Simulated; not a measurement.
# A run on K₂CO₃

```yaml
crystal:
  lattice:
    - [5.7421280225, 0.0, 0.0]
    - [-2.8710640113, 4.9728287393, 0.0]
    - [0.0, 0.0, 6.81586195]
  atoms:
    - { symbol: K, position: [0.6666666667, 0.3333333333, 0.75] }
    - { symbol: K, position: [0.3333333333, 0.6666666667, 0.25] }
    - { symbol: K, position: [0.0, 0.0, 0.5] }
    - { symbol: K, position: [0.0, 0.0, 0.0] }
    - { symbol: C, position: [0.3333333333, 0.6666666667, 0.75] }
    - { symbol: C, position: [0.6666666667, 0.3333333333, 0.25] }
    - { symbol: O, position: [0.59379464, 0.79689732, 0.75] }
    - { symbol: O, position: [0.40620536, 0.20310268, 0.25] }
    - { symbol: O, position: [0.79689732, 0.59379464, 0.25] }
    - { symbol: O, position: [0.20310268, 0.79689732, 0.75] }
    - { symbol: O, position: [0.20310268, 0.40620536, 0.75] }
    - { symbol: O, position: [0.79689732, 0.20310268, 0.25] }
kpoints:
  mp_grid: { grid: [5, 5, 4] }
scf:
  occupations: { method: fermi_dirac, width: 0.02 }
  max_iter: 50
hamiltonian:
  xc: pbe
  pseudopotentials: { kind: paw }
output:
  forces: true
  stress: true
  populations: true
  efg:
    quadrupole_moments_barn: { K: 0.0603, O: -0.02558 }
    contact_densities: true
ecutwfc: 0.3
```

```sh
dft run input.yaml --threads 1 --pin off --max-ram 2560MiB --backend cpu --events-out ev --progress --plain --runs-dir out
```

(1) What happens when this input is run?

## Answers

(1) The program refused the input. The input holds a keyword of another program. The program says:

```
Error: YAML parse error: error: line 34 column 1: unknown field `ecutwfc`, expected one of crystal, accuracy, basis, kpoints, hamiltonian, magnetization, projection, total_charge, correlation, batch, efield, external_charges, scf, relax, neb, saddle, md, ramp, phonons, dielectric, real_time, elastic, magnetic_configurations, gw, evaluate, workflow, output, checkpoint, execution
  --> <input>:34:1
   |
32 |     quadrupole_moments_barn: { K: 0.0603, O: -0.02558 }
33 |     contact_densities: true
34 | ecutwfc: 0.3
   | ^ unknown field `ecutwfc`, expected one of crystal, accuracy, basis, kpoints, hamiltonian, magnetization, projection, total_charge, correlation, batch, efield, external_charges, scf, relax, neb, saddle, md, ramp, phonons, dielectric, real_time, elastic, magnetic_configurations, gw, evaluate, workflow, output, checkpoint, execution
```

Against a sound input the change was `ecutwfc`: not typed → 0.3; `scf.max_iter`: not typed → 50.

With the sound settings the run converges and gives V_zz (10²¹ V/m²) K1 4.33 (η 0.00), K3 -0.48 (η 0.00), C 2.63 (η 0.00), O -11.61 (η 0.98); a site carries the number of its first atom in the input.
